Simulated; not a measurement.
# SiRu: a line through an energy map

Aim: follow the energy of SiRu (Pm-3m, No. 221; 2 atoms in the cell) along one coordinate, amplitude of mode 4 (221 cm⁻¹), with the other held at equal normal strain along x, y and z = −0.83 %.

Computed with an electronic-structure code (DFT PBE, scalar-relativistic, plane waves, PAW, unless a step's input says otherwise).

9 further runs of the same task are left out: 9 set aside as unsound or not needed.

**1. Starting point**

It takes space group Pm-3m (No. 221, cubic). Conventional cell: a = 2.936 Å, b = 2.936 Å, c = 2.936 Å, α = 90.00°, β = 90.00°, γ = 90.00°. Si (site symmetry m-3m) is surrounded by 8 Ru at 2.54 Å. Ru (site symmetry m-3m) is surrounded by 8 Si at 2.54 Å.

As a file:

```cif
data_structure
_symmetry_space_group_name_H-M 'Pm-3m'
_symmetry_Int_Tables_number 221
_cell_length_a 2.9360
_cell_length_b 2.9360
_cell_length_c 2.9360
_cell_angle_alpha 90.000
_cell_angle_beta 90.000
_cell_angle_gamma 90.000
_cell_volume 25.31
loop_
_atom_site_label
_atom_site_type_symbol
_atom_site_symmetry_multiplicity
_atom_site_Wyckoff_symbol
_atom_site_fract_x
_atom_site_fract_y
_atom_site_fract_z
_atom_site_occupancy
Si1 Si 1 b 0.50000 0.50000 0.50000 1
Ru1 Ru 1 a 0.00000 0.00000 0.00000 1
```

It goes back to an entry of the Materials Project, which need not be the stable form.

This cell was relaxed beforehand with the same method: volume 12.65 Å³/atom, gap on the mesh none (metal).

**2. The scan**

The energy is mapped over a normal mode and a strain (zone-centre modes of the cell shown) (x along [1 0 0], y along [0 1 0], z along [0 0 1] of the conventional cell).

The axes are (1) amplitude of mode 4 (221 cm⁻¹), largest displacement in the unstrained cell: 11 values from −0.305 Å; (2) equal normal strain along x, y and z: 7 values from −2.50 %.

Nothing else is relaxed (the pattern is fixed in fractional coordinates). Energies count from the relaxed high-symmetry cell. Points are written as (first, second).

The modes come from a phonon run on the reference cell, made beforehand.

The patterns, per unit of each coordinate (Å):

```csv
atom,x1,y1,z1
Si1,1.000,0.000,0.000
Ru2,-0.278,0.000,0.000
```

**3. The run at (−0.305 Å, −0.83 %)**

Input file input.yaml:

```yaml
crystal:
  lattice:
    - [2.9116011802, 0.0, 0.0]
    - [0.0, 2.9116011802, 0.0]
    - [0.0, 0.0, 2.9116011802]
  atoms:
    - { symbol: Si, position: [0.3961160951, 0.5, 0.5] }
    - { symbol: Ru, position: [0.0288669187, 0.0, 0.0] }
basis:
  ecutwfc: 420
kpoints:
  mp_grid: { grid: [16, 16, 16] }
hamiltonian:
  xc: pbe
scf:
  occupations: { method: gaussian, width: 0.15 }
output:
  forces: true
  stress: true
  eigenvalues: true
```

The run is started by

```bash
$ dft run input.yaml --threads 1 --pin off --max-ram 2048MiB --backend cpu --events-out ev --progress --plain --runs-dir out
```

The session goes on with these runs: the other points of the line.

Before running it: what results should come out? Wanted: for each run, amplitude of mode 4; energy; slope; pressure; largest force on an atom.

**Answer**, as computed:

| amplitude of mode 4 (221 cm⁻¹), largest displacement in the unstrained cell (Å) | step | energy (eV) | slope (eV per Å) | pressure (GPa) | largest force on an atom (eV/Å) |
| --- | --- | --- | --- | --- | --- |
| −0.305 | 3 | 0.444 | −3.1 | 20.9 | 2.47 |
| −0.244 | 4 | 0.277 | −2.4 | 15.9 | 1.86 |
| −0.183 | 5 | 0.155 | −1.7 | 12.0 | 1.31 |
| −0.122 | 6 | 0.073 | −1.0 | 9.1 | 0.81 |
| −0.061 | – | 0.028 | −0.5 | 7.4 | 0.38 |
| 0.000 | 7 | 0.013 | 0.0 | 6.9 | 0.00 |
| 0.061 | – | 0.028 | 0.5 | 7.4 | 0.38 |
| 0.122 | – | 0.073 | 1.0 | 9.1 | 0.81 |
| 0.183 | – | 0.155 | 1.7 | 12.0 | 1.31 |
| 0.244 | – | 0.277 | 2.4 | 15.9 | 1.86 |
| 0.305 | – | 0.444 | 3.1 | 20.9 | 2.47 |

Energies count from the relaxed high-symmetry cell. Rows without a step come from runs not printed here or follow by symmetry. Slopes come from the forces (and the stress, where the cell changes), not from differences of energies.

In words: Along the line the energy is lowest at 0.000 Å, 0.013 eV from the zero. A fit to energies and slopes at the lowest point and its two neighbours puts the minimum at 0.0000 Å, with a curvature of about 7.6 eV per Å². The highest point computed, at −0.305 Å, lies 0.431 eV above the lowest. This is one cut through a surface in two coordinates; the map's lowest point lies off it.

Cost: 7 timed runs behind this (inputs of 2 atoms) took 2.8 s to 7.4 min of wall time each (median 11 s), on one thread of Arm Neoverse V1. Among them: PBE cell relaxation, 9.6 s; PBE single point (5 runs), 2.8 to 15 s each. This isn't a like-for-like benchmark. The hosts were shared, and the program was a development build.
